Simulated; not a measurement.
# YB₂: the change of pressure and energy less free atoms with volume scale

Results calculated with an electronic-structure code, not measured. Periodic Kohn-Sham DFT of a crystal at fixed atoms, scaled to volume_scale times the given cell; pressure positive in compression, energy less spherical unpolarised free atoms, largest_vzz the field gradient of largest size among the nuclei.

The cell before it is scaled or strained (space group P6/mmm, No. 191):
```
YB2
1.0
      3.3042     0.0000     0.0000
     -1.6521     2.8615     0.0000
      0.0000     0.0000     3.8465
Y B
1 2
Direct
  0.00000 0.00000 0.00000
  0.33333 0.66667 0.50000
  0.66667 0.33333 0.50000
```

Settings of every row: method all-electron LAPW; functional PBEsol; relativity scalar; k mesh 11x11x9; filling fermi-dirac; smearing width 0.03 eV; basis error target 1 meV/atom; nucleus gaussian.

Atom start moment: 0 on all atoms.

| row | volume scale | V (Å³/atom) | pressure (GPa) | energy less free atoms (eV/atom) |
| --- | --- | --- | --- | --- |
| 1 | 0.94 | 11.395 | 6.959 | -7.0018 |
| 2 | 0.98 | 11.88 | -0.737 | -7.0108 |
| 3 | 1 | 12.123 | -4.045 | -7.0071 |
| 4 | 1.01 | 12.244 | ? | ? |
| 5 | 1.04 | 12.608 | -9.759 | -6.986 |

Question: what pressure and energy less free atoms should row 4 give?

Worked fit of pressure. Take u = (V_r/V)^(2/3) − 1 with V_r = 12.002 Å³ an atom, which is twice the finite (Eulerian) strain; such expansions in the strain, on which the Birch-Murnaghan equation of state is built, carry the rest volume and the bulk modulus. The shown rows have u = 0.0352, 0.00683, -0.00667, -0.03231. Least squares give pressure = −2.438 + 245.871 × u + 598.22 × u² GPa; a straight line predicts inner rows, each left out in turn, worse (root mean square 0.45 against 0.013 GPa). The rows lie off it by 0.001, -0.006, 0.006, -0.001 (root mean square 0.0043 GPa). The pressure vanishes at u = 0.0097, or V = 11.83 Å³ an atom, and there the bulk modulus at fixed shape and fractions is B = −V dP/dV = (2/3)(1 + u) dP/du = 173 GPa. Letting shape and atoms relax would as a rule lower it, by much in layered, chain or molecular crystals. The withheld row has u = -0.01322, so the fit gives −2.438 + 245.871 × (-0.01322) + 598.22 × (-0.01322)² = -5.584 GPa.

The calculation gave -5.582 GPa. The fit lies 0.002 GPa (0.012 % of the column's range) below it; its largest miss of a shown row is 0.006 GPa.

Worked fit of energy less free atoms. Take u = (V_r/V)^(2/3) − 1 with V_r = 12.002 Å³ an atom, which is twice the finite (Eulerian) strain; such expansions in the strain, on which the Birch-Murnaghan equation of state is built, carry the rest volume and the bulk modulus. The shown rows have u = 0.0352, 0.00683, -0.00667, -0.03231. Least squares give energy less free atoms = −7.00957 − 0.2748 × u + 14.075 × u² eV/atom; a straight line predicts inner rows, each left out in turn, worse (root mean square 0.011 against 2.2e-05 eV/atom). All shown rows lie on it to the printed digit. Its lowest point lies at u = 0.0098, or V = 11.83 Å³ an atom, and the curvature there gives the bulk modulus at fixed shape and fractions, B = (4/9)(1 + u)² E″(u)/V = 173 GPa. Letting shape and atoms relax would as a rule lower it, by much in layered, chain or molecular crystals. The withheld row has u = -0.01322, so the fit gives −7.00957 − 0.2748 × (-0.01322) + 14.075 × (-0.01322)² = -7.0035 eV/atom.

The calculation gave -7.0035 eV/atom. The fit meets it to the printed digit.

Time and hardware: 5 timed runs behind this (inputs of 3 atoms) took 19 to 26 s of wall time each (median 20 s), on one thread of Arm Neoverse V1. Launch command: `dft run input.yaml --threads 1 --pin off --max-ram 4096MiB --backend cpu --events-out ev --progress --plain --runs-dir out`. The hosts were shared with other jobs. The program was a development build.
